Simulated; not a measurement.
This script for a check of PAW against all-electron LAPW of TiAl3, space group Pm-3m with the DFT code, driven from Python holds a mistake.

`paw_lapw_tial3.py`
```python
# -*- coding: utf-8 -*-
import dft as az
import numpy as np

XC = "LDA"
SIGMA = 0.05
KMESH = (6, 6, 6)


def count_gap(report):
    # lowest empty less highest filled band, counting bands; zero where they overlap
    return max(report.get("gap_by_band_count_ev") or 0.0, 0.0)

crystal = (
    az.Lattice.of((3.955671, 0.0, 0.0), (0.0, 3.955671, 0.0), (0.0, 0.0, 3.955671))
    .atom("Ti", (0.0, 0.0, 0.0))
    .atom("Al", (0.5, 0.5, 0.0))
    .atom("Al", (0.5, 0.0, 0.5))
    .atom("Al", (0.0, 0.5, 0.5))
)

base = (
    crystal.calculation()
    .functional(XC)
    .occupations(az.OccupationsMethod.GAUSSIAN, width=SIGMA)
    .kpoints(mesh=KMESH, center="gamma")
    .stress()
    .forces()
    .band_table()
)
variants = {
    "PAW": base.pseudopotentials("paw"),
    "LAPW": base.pseudopotentials("all_electron", lapw=True),
}
row = []
for label, variant in variants.items():
    summary = variant.run().report
    levels = np.array(summary["eigenvalues_ev"][0]) - summary["fermi_energy_ev"]
    print(label, "levels at the first k-point near E_F:", np.round(levels[np.abs(levels) < 5], 3))
    rows.append((label, summary["n_electrons"], np.trace(summary["stress_gpa"]) / 3, count_gap(summary)))
for row in rows:
    print("; ".join(f"{name} = {round(v, 4) if isinstance(v, float) else v}" for name, v in zip(["treatment", "electrons in bands", "P GPa", "gap by band count eV"], row)))
```

`python paw_lapw_tial3.py` gives:
```text
DeckWarning: basis.ecutwfc = 420 eV, auto-derived from the records' recommended cutoffs: set by Ti (normal level)
PAW levels at the first k-point near E_F: [-3.038 -3.038 -2.056 -2.056 -2.056  0.211  0.211  0.211  0.828  4.068]
Traceback (most recent call last):
  File "paw_lapw_tial3.py", line 40, in <module>
    rows.append((label, summary["n_electrons"], np.trace(summary["stress_gpa"]) / 3, count_gap(summary)))
    ^^^^
NameError: name 'rows' is not defined. Did you mean: 'row'?
```
(Warnings from the package without file and line.)

Why does it end like this?

The fault: a variable's name is misspelt. The correction:

```diff
--- before
+++ after
@@ -34,3 +34,3 @@
 }
-row = []
+rows = []
 for label, variant in variants.items():
```

After the fix:

```console
$ python paw_lapw_tial3.py
DeckWarning: basis.ecutwfc = 420 eV, auto-derived from the records' recommended cutoffs: set by Ti (normal level)
PAW levels at the first k-point near E_F: [-3.038 -3.038 -2.056 -2.056 -2.056  0.211  0.211  0.211  0.828  4.068]
LAPW levels at the first k-point near E_F: [-3.04  -3.04  -2.063 -2.063 -2.063  0.213  0.213  0.213  0.841  4.063]
treatment = PAW; electrons in bands = 21.0; P GPa = -3.6607; gap by band count eV = 0.0
treatment = LAPW; electrons in bands = 45.0; P GPa = -3.7019; gap by band count eV = 0.0
```
(Warnings from the package without file and line.)

Notes:
- The computed bands are complete only to about 1.3 eV above the Fermi level.
- For a metal this k-point mesh is coarse: on a finer one energies can move by several to tens of meV an atom and pressures by half a GPa or more, differences at one mesh by less.
- A gap by band count of zero or less means overlapping bands, a metal, and at an odd count of electrons it is no gap at all.
- The structure comes from a database of computed cells and needn't be a stable or known phase.
- Gaps and levels are Kohn-Sham values on a finite set of k-points.
- Pressure is positive in compression; the treatments may keep other shells as core, so totals and counts of electrons can differ.
- Timing: 10 s on 1 thread of Arm Neoverse V2, on a shared host, peak memory 0.46 GiB.
